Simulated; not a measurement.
Superlattices of relaxed bulk Ag (Fm-3m, 17.83 Å³/atom, gap on the mesh 0.00 eV) and Pd in the same structure; m/n counts planes of the exchanged element, first for Ag. Cell and atoms are relaxed, and the formation energy counts from both relaxed end members.

Computed with DFT PBE, scalar-relativistic, plane waves, PAW.

Plane waves to 420 eV, a k mesh through Γ of 12×12×4 on the computed 8-atom cell and Gaussian smearing (0.10 eV); no spin polarisation.

Start (4/4 along [001]):

```
Ag Pd
1.0
     2.86004    0.00000    0.00000
     0.00000    2.86004    0.00000
     0.00000    0.00000   16.17885
Ag Pd
4 4
Direct
  0.00000 0.00000 0.00000
  0.50000 0.50000 0.12500
  0.00000 0.00000 0.25000
  0.50000 0.50000 0.37500
  0.00000 0.00000 0.50000
  0.50000 0.50000 0.62500
  0.00000 0.00000 0.75000
  0.50000 0.50000 0.87500
```

Q: Give the relaxed structure and its energy.

A: The free energy falls by 18 meV/atom.

```
formation energy (meV/atom) : -9.7
volume (Å³/atom)            : 16.50
gap on the mesh (eV)        : 0
```

Relaxed structure:
```yaml
crystal:
  lattice:
    - [2.85001, 0.00000, 0.00000]
    - [0.00000, 2.85001, 0.00000]
    - [0.00000, 0.00000, 16.25374]
  atoms:
    - { symbol: Ag, position: [0.00000, 0.00000, 0.98920] }
    - { symbol: Ag, position: [0.50000, 0.50000, 0.12128] }
    - { symbol: Ag, position: [0.00000, 0.00000, 0.25372] }
    - { symbol: Ag, position: [0.50000, 0.50000, 0.38580] }
    - { symbol: Pd, position: [0.00000, 0.00000, 0.51043] }
    - { symbol: Pd, position: [0.50000, 0.50000, 0.62873] }
    - { symbol: Pd, position: [0.00000, 0.00000, 0.74627] }
    - { symbol: Pd, position: [0.50000, 0.50000, 0.86457] }
```

Small energy differences in metals hang on the k mesh (about 10 mJ/m² or 1 to 2 meV/atom on the mesh of the relaxation).

The run took 2.2 min on 2 threads of Intel(R) Xeon(R) Platinum 8488C (Sapphire Rapids) (shared host), peak memory 1 GiB.